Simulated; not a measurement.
Crystal: Fe.

```
CELL_PARAMETERS angstrom
0.02466 1.74032 1.76881
1.76939 0.00758 1.78590
1.79126 1.77927 -0.01429
ATOMIC_POSITIONS crystal
Fe 0.00000 0.00000 0.00000
```

This isn't the form of Fe at room conditions, which is bcc.

The cell isn't the ideal one: cell sheared at random, sigma 0.01, atoms nudged by 0.01 Å.

Program: an electronic-structure code. Alike in all runs: task projected density of states; potentials or basis built-in PAW; spin collinear, ferromagnetic start; cell sheared at random, sigma 0.01, atoms nudged by 0.01 Å; k mesh 7 × 7 × 7; smearing fermi-dirac 0.05 eV; the mesh is coarse, so values aren't converged.

Problem. Order these runs on this cell by their pressure, lowest first.
A. level BLYP; cutoff (eV) 420
B. level LDA; cutoff (eV) 420
C. level PBEsol; cutoff (eV) 420
D. level r2SCAN; cutoff (eV) 500

Solution. B (-29.0 GPa), C (-18.6 GPa), A (1.0 GPa), D (20.8 GPa).

Caveats: all runs use coarse meshes; the PAW data sets come from PBE, with cores solved anew for the run's functional, which leaves a small shift of forces and pressure; the density of states is complete only up to the lowest level of the last band computed; the pressure on the cell as given is tens of GPa (some runs); the magnetic or orbital state may not be the lowest (some runs); the potentials were made for another functional, which shifts forces and pressure (some runs).

Not every run made on this cell is shown here.

Cost: 4 timed runs behind this took 16 to 19 s of wall time each, on 2 threads of Arm Neoverse V1. Launch command: `dft run input.yaml --threads 2 --pin off --max-ram 5632MiB --backend cpu --events-out ev --progress --plain --runs-dir out`. The hosts were shared, so the times are rough. The program was a development build.
